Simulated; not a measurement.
The system is CuO (Tenorite).

```
Cu O
1.0
     2.34185   -1.71130    0.00000
     2.34185    1.71130    0.00000
    -0.85003    0.00000    5.05787
Cu O
2 2
Direct
  0.50000 0.00000 0.50000
  0.00000 0.50000 0.00000
  0.41840 0.58160 0.75000
  0.58160 0.41840 0.25000
```

- Program: an electronic-structure code
- Task: relaxation of cell and atoms
- Functional: r2SCAN
- Potentials or basis: built-in PAW
- Cutoff: 500 eV (not typed: the program's choice for these potentials)
- k mesh: 10 × 10 × 5
- Occupations: fermi-dirac, width 0.05 eV
- Spin: no spin polarisation

At the start: volume 10.13 Å³/atom.

**Question.** Where does the relaxation end?

**Answer.** It ends after 13 steps and the volume is 10.73 Å³/atom (+5.9 %); space group P4_2/mmc (No. 131, to 0.05 Å).

The path:
```
step  energy change (eV)  largest force (eV/Å)  volume (Å³)
   1              0.0000                0.2855        40.54
   2             -0.0152                0.2394        40.77
   3             -0.0588                0.0518        41.29
   4             -0.0740                0.0003        42.96
   5             -0.0947                0.0611        42.99
   6             -0.0997                0.0009        42.75
   7             -0.1001                0.0009        42.77
   8             -0.1002                0.0007        42.77
   9             -0.1093                0.0003        42.77
  10             -0.1115                0.0253        42.98
  11             -0.1122                0.0002        42.92
  12             -0.1122                0.0011        42.93
  13             -0.1125                0.0011        42.93
```

Final structure:
```cif
data_structure
_symmetry_space_group_name_H-M 'P 1'
_symmetry_Int_Tables_number 1
_cell_length_a 2.8945
_cell_length_b 2.8945
_cell_length_c 5.1238
_cell_angle_alpha 90.005
_cell_angle_beta 90.005
_cell_angle_gamma 89.837
_cell_volume 42.93
loop_
_atom_site_label
_atom_site_type_symbol
_atom_site_fract_x
_atom_site_fract_y
_atom_site_fract_z
_atom_site_occupancy
Cu1 Cu 0.50000 0.00000 0.50000 1
Cu2 Cu 0.00000 0.50000 0.00000 1
O1 O 0.50001 0.49999 0.75000 1
O2 O 0.49999 0.50001 0.25000 1
```

Caveat: the plane-wave basis is chosen anew once the cell has moved, so the energies of steps on either side of that aren't comparable; the run has no spin polarisation; the PAW data sets come from PBE, with cores solved anew for the run's functional, which leaves a small shift of forces and pressure.

Cost: the r2SCAN cell relaxation behind this (4 atoms in its input) needed 2.9 min on 2 threads of Arm Neoverse V2, with a peak memory of 0.57 GiB. Command: `dft run input.yaml --threads 2 --pin off --max-ram 5632MiB --backend cpu --events-out ev --progress --plain --runs-dir out`. The host was shared, so the time is rough. The program was a development build.
